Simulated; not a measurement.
The calculation used an electronic-structure code, DFT PBE+D3(BJ), scalar-relativistic, plane waves, PAW.

Settings: cutoff 420 eV, Γ-centred mesh 9×9×9 on the computed 3-atom cell, Gaussian smearing of 0.02 eV; no spin polarisation.

Structure with the computed forces (eV/Å) in the last three columns:

```xyz
3
Lattice="1.9014 1.0978 6.5773 -1.9014 1.0978 6.5773 0.0000 -2.1955 6.5773" Properties=species:S:1:pos:R:3:forces:R:3 pbc="T T T" pressure_GPa=1.36
Zn    0.0000    0.0000    0.0000    0.0000    0.0000    0.0000
Br    0.0000    0.0000   14.5310    0.0000    0.0000    0.7250
Br    0.0000    0.0000    5.2008    0.0000    0.0000   -0.7250
```

Stress tensor (GPa, compression positive):

```
0.60 0.00 0.00
0.00 0.60 0.00
0.00 0.00 2.86
```

Cost: 1 run of about 0.1 core-minutes, on Arm Neoverse V2 (shared hosts).